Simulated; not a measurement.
A run of the program:

The input input.yaml:

```yaml
crystal:
  lattice:
    - [3.829202, 0.0, 0.0]
    - [0.0, 3.829202, 0.0]
    - [0.0, 0.0, 3.829202]
  atoms:
    - { symbol: Ga, position: [0.0, 0.0, 0.0] }
    - { symbol: Cr, position: [0.5, 0.5, 0.0], spin: 3.0 }
    - { symbol: Cr, position: [0.0, 0.5, 0.5], spin: 3.0 }
    - { symbol: Cr, position: [0.5, 0.0, 0.5], spin: 3.0 }
    - { symbol: "N", position: [0.5, 0.5, 0.5] }
hamiltonian:
  xc: pbesol
  pseudopotentials: { kind: paw }
magnetization:
  spin_polarized: true
kpoints:
  mp_grid: { grid: [7, 7, 7] }
scf:
  occupations: { method: fermi_dirac, width: 0.05 }
output:
  forces: true
  stress: true
  eigenvalues: true
relax:
  f_tol: 0.01
  max_steps: 40
  cell: { stress_tol: 0.05, p_target: 2.0 }
```

Potentials or basis: built-in PAW.

Run with:

```sh
$ dft run input.yaml --threads 2 --pin off --max-ram 5632MiB --backend cpu --events-out ev --progress --plain --runs-dir out
```

Hardware: 2 threads of Intel(R) Xeon(R) 6975P-C (Granite Rapids), on a shared host.

Task: Estimate the wall time of this run.

Result: It took 15 s on 2 threads of Intel(R) Xeon(R) 6975P-C (Granite Rapids), on a shared host, peak memory 0.46 GiB. Counts: scf iterations 64, plane waves 1021, k points 20, bands 42, ion steps 7.
